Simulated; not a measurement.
A run of the program is set up as follows.

input.yaml

```yaml
crystal:
  lattice:
    - [0.0, 2.8385, 2.8385]
    - [2.8385, 0.0, 2.8385]
    - [2.8385, 2.8385, 0.0]
  atoms:
    - { symbol: Yb, position: [0.5, 0.5, 0.5], spin: 1.0 }
    - { symbol: S, position: [0.0, 0.0, 0.0] }
hamiltonian:
  xc: pbe
  pseudopotentials: { kind: paw }
magnetization:
  spin_polarized: true
kpoints:
  mp_grid: { grid: [8, 8, 8] }
scf:
  occupations: { method: gaussian, width: 0.014 }
output:
  forces: true
  stress: true
  eigenvalues: true
```

Potentials or basis: built-in PAW.

Launch:

```sh
$ dft run input.yaml --threads 2 --pin off --max-ram 5632MiB --backend cpu --events-out ev --progress --plain --runs-dir out
```

Question: What does it give for the band gap on the k mesh?

Answer: None (metal or under the smearing width).

Question: Predict the net moment.

Answer: -0.01 μB per cell.

Caveat: spin-orbit coupling is left out, which moves the levels of the heavy elements; without U or exact exchange the f levels are misplaced, which can close gaps and shift moments and volumes; the starting moments weren't kept. With open d or f shells a metallic result of PBE can be an artefact of self-interaction; +U or a hybrid may open a gap.

Timing: the PBE single point behind this (2 atoms in its input) took 3.5 s of wall time on 2 threads of Arm Neoverse V1, with a peak memory of 0.33 GiB. The host was shared with other jobs. The program was a development build.
